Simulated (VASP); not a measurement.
Set up this calculation in VASP 6.6.1, as the native input.

* Task: single point
* Functional: PBE
* Potentials or basis: VASP PAW PBE potentials, release 64 (Y_sv, Se, Na_pv)
* Cutoff: 520 eV
* k mesh: 8 × 8 × 8
* Occupations: fermi-dirac, width 0.05 eV
* Spin: no spin polarisation
* Further INCAR settings: ALGO = Normal; EDIFF = 1e-07; NBANDS = 23

The structure of NaYSe2 lies in POSCAR:

```
NaYSe2
1.0
    2.0618573893      1.1904139188      6.9221592200
   -2.0618573893      1.1904139188      6.9221592200
    0.0000000000     -2.3808278375      6.9221592200
Y Se Na
1 2 1
Direct
    0.5000000000      0.5000000000      0.5000000000
    0.2440396200      0.2440396200      0.2440396200
    0.7559603800      0.7559603800      0.7559603800
    0.0000000000      0.0000000000      0.0000000000
```

The cell comes from a database or a generator and needn't be the stable form of this composition.

One way to write it, as run:

INCAR

```
PREC     = Accurate       # precision mode
ENCUT    = 520            # plane-wave cutoff, eV
EDIFF    = 1E-7           # SCF threshold, eV
ISMEAR   = -1             # smearing method
SIGMA    = 0.05           # smearing width, eV
LREAL    = False          # projectors in reciprocal space
LASPH    = True           # aspherical terms in the spheres
NELM     = 60             # most SCF steps
ALGO     = Normal         # electronic algorithm
ISIF     = 2              # what is computed and relaxed
LWAVE    = False          # write WAVECAR
LCHARG   = True           # write CHGCAR
GGA      = PE             # functional
LELF     = True           # ELF
LVHAR    = True         
NBANDS   = 23             # bands
```

KPOINTS

```
Automatic mesh
0
Gamma
  8 8 8
```

Potentials or basis: VASP PAW PBE potentials, release 64 (Y_sv, Se, Na_pv).

Launch:

```sh
$ cat potpaw_PBE.64/Y_sv/POTCAR potpaw_PBE.64/Se/POTCAR potpaw_PBE.64/Na_pv/POTCAR > POTCAR
$ mpirun -np 1 vasp_std > vasp.out
```

Results of the run:

| Item | Value |
| --- | --- |
| Pressure | 0.8 GPa |
| Largest force | 0.020 eV/Å |
| Band gap on the k mesh | 1.83 eV, indirect (least direct gap 2.76 eV) |

Wall time 5.1 min on 1 thread of AMD EPYC 9R45 (Zen 5) (shared host), peak memory 0.5 GiB.
